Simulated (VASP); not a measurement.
A run of VASP 6.6.1:

File INCAR:

```
PREC     = Accurate       # precision mode
ENCUT    = 520            # plane-wave cutoff, eV
EDIFF    = 1E-6           # SCF threshold, eV
ISMEAR   = -1             # smearing method
SIGMA    = 0.05           # smearing width, eV
LREAL    = False          # projectors in reciprocal space
LASPH    = True           # aspherical terms in the spheres
NELM     = 100            # most SCF steps
ALGO     = Fast           # electronic algorithm
ISIF     = 2              # what is computed and relaxed
LWAVE    = False          # write WAVECAR
LCHARG   = False          # write CHGCAR
GGA      = PS             # functional
IVDW     = 13             # dispersion correction
NBANDS   = 24             # bands
```

KPOINTS

```
regular mesh
0
Gamma
  7 7 7
```

Contents of POSCAR:

```
ScF3
1.0
    4.0911454693      0.0000000000      0.0000000000
    0.0000000000      4.0911454693      0.0000000000
    0.0000000000      0.0000000000      4.0911454693
Sc F
1 3
Direct
    0.0000000000      0.0000000000      0.0000000000
    0.0000000000      0.0000000000      0.5000000000
    0.0000000000      0.5000000000      0.0000000000
    0.5000000000      0.0000000000      0.0000000000
```

Potentials or basis: VASP PAW PBE potentials, release 64 (Sc_sv, F).

The run is started by

```sh
$ cat potpaw_PBE.64/Sc_sv/POTCAR potpaw_PBE.64/F/POTCAR > POTCAR
$ mpirun -np 1 vasp_std > vasp.out
```

Hardware: 1 thread of Intel(R) Xeon(R) Platinum 8259CL CPU @ 2.50GHz (Skylake/Cascade Lake) (shared host).

Problem. How long does it take, and how much memory?

Solution. Run time: 30 s on 1 thread of Intel(R) Xeon(R) Platinum 8259CL CPU @ 2.50GHz (Skylake/Cascade Lake) (shared host), peak memory 0.17 GiB. Counts: scf iterations 15, k points 20.
